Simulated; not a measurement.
A (101) slab of Al₃Ru₂ (I4/mmm (No. 139)), 18 planes, outer planes Al (top) and Al (bottom), with 18 atoms (Al12Ru6) in a surface cell of A = 22.782 Å², as cut from the bulk:

```
CELL_PARAMETERS angstrom
3.10156 0.00000 0.00000
-1.55078 7.34536 0.00000
0.00000 0.00000 25.27059
ATOMIC_POSITIONS crystal
Al 0.22982 0.45965 0.29679
Al 0.04457 0.08915 0.32005
Al 0.85932 0.71864 0.34331
Ru 0.66812 0.33624 0.36732
Ru 0.46560 0.93120 0.39275
Al 0.27440 0.54880 0.41676
Al 0.08915 0.17829 0.44002
Al 0.90390 0.80779 0.46328
Ru 0.71269 0.42539 0.48729
Ru 0.51017 0.02034 0.51271
Al 0.31897 0.63794 0.53672
Al 0.13372 0.26744 0.55998
Al 0.94847 0.89694 0.58324
Ru 0.75727 0.51454 0.60725
Ru 0.55475 0.10949 0.63268
Al 0.36354 0.72709 0.65669
Al 0.17829 0.35659 0.67995
Al 0.99304 0.98608 0.70321
```

All numbers below come from DFT PBE, scalar-relativistic, plane waves, PAW. Cutoff 420 eV; k points 11×5×1 on the computed 18-atom cell (Γ-centred); Gaussian smearing, width 0.10 eV; no spin polarisation.

The relaxed slab holds 3 formula units of Al$_{3}$Ru$_{2}$ and 3 further Al. Against those formula units in the bulk and the further Al in its standard state it lies 3.594 eV higher. The formation energy of Al$_{3}$Ru$_{2}$ from the standard states is -3.393 eV a formula unit (uncorrected, no zero-point or thermal terms).

**Question.** Over what range can the chemical potential of Al vary, and what is the surface energy at both ends?

**Answer.** In contact with the bulk, 3μ(Al) + 2μ(Ru) is fixed. With Δμ counted from the standard states, Δμ(Al) ≤ 0 keeps elemental Al from forming, and Δμ(Ru) ≤ 0 requires Δμ(Al) ≥ ΔH/3 = -1.131 eV. Other compounds of Al and Ru can narrow this range. Then γ, the mean of both faces, = [3.594 eV − 3.00·Δμ(Al)]/(2A). At the Al-rich end (Δμ = 0): 3.594/(2 × 22.782) × 16.02 = 1.26 J/m². At the Al-poor end: (3.594 + 3.393)/(2 × 22.782) × 16.02 = 2.46 J/m².

**Question.** How does its energy depend on growth conditions?

**Answer.** It carries an excess of Al, so its energy falls by 1.05 J/m² for each eV that μ(Al) rises: Al-rich conditions lower it; whether it appears depends on the other terminations.

Run times: 6 of the runs behind this took 1.9 s to 21 min of wall time each (median 38 s), on 1 to 4 threads of AMD EPYC 7R43 (Zen 3) or Intel Xeon at 2.5 GHz (Skylake/Cascade Lake), where recorded. Of these: PBE cell relaxation (5 atoms), 54 s on 2 threads; PBE single point (2 runs, 5 to 18 atoms), 23 s to 4.3 min each on 2 threads; PBE relaxation (18 atoms), 21 min on 2 threads. Launch command of the longest: `dft run input.yaml --threads 2 --pin off --max-ram 5120MiB --backend cpu --events-out ev --progress --plain --runs-dir out`. This isn't a like-for-like benchmark. Some hosts were shared, and the program was a development build.
